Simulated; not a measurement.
## TaC: the effect of functional

Crystal: TaC.

```
Ta C
1.0
     0.00000    2.20808    2.20808
     2.20808    0.00000    2.20808
     2.20808    2.20808    0.00000
Ta C
1 1
Direct
  0.00000 0.00000 0.00000
  0.50000 0.50000 0.50000
```

The cell isn't the ideal one: volume scaled by 0.98.

Alike in all runs:

- Program: an electronic-structure code
- Task: single point
- Potentials or basis: all-electron LAPW, scalar-relativistic
- Basis error allowed: 0.001 eV/atom
- k mesh: 10 × 10 × 10
- Occupations: fermi-dirac, width 0.05 eV
- Spin: no spin polarisation

One run gave: pressure -0.9 GPa. Which functional did it use?
A. PBEsol
B. LDA
C. r2SCAN

B.

```csv
functional,cutoff,pressure (GPa)
LDA,336 eV (chosen from the basis error),-0.9
PBEsol,335 eV (chosen from the basis error),5.3
r2SCAN,335 eV (chosen from the basis error),10.9
```

Time and hardware: 3 timed runs behind this (inputs of 2 atoms) took 13 to 17 s of wall time each, on one thread of Arm Neoverse V1. The hosts were shared, and the program was a development build.
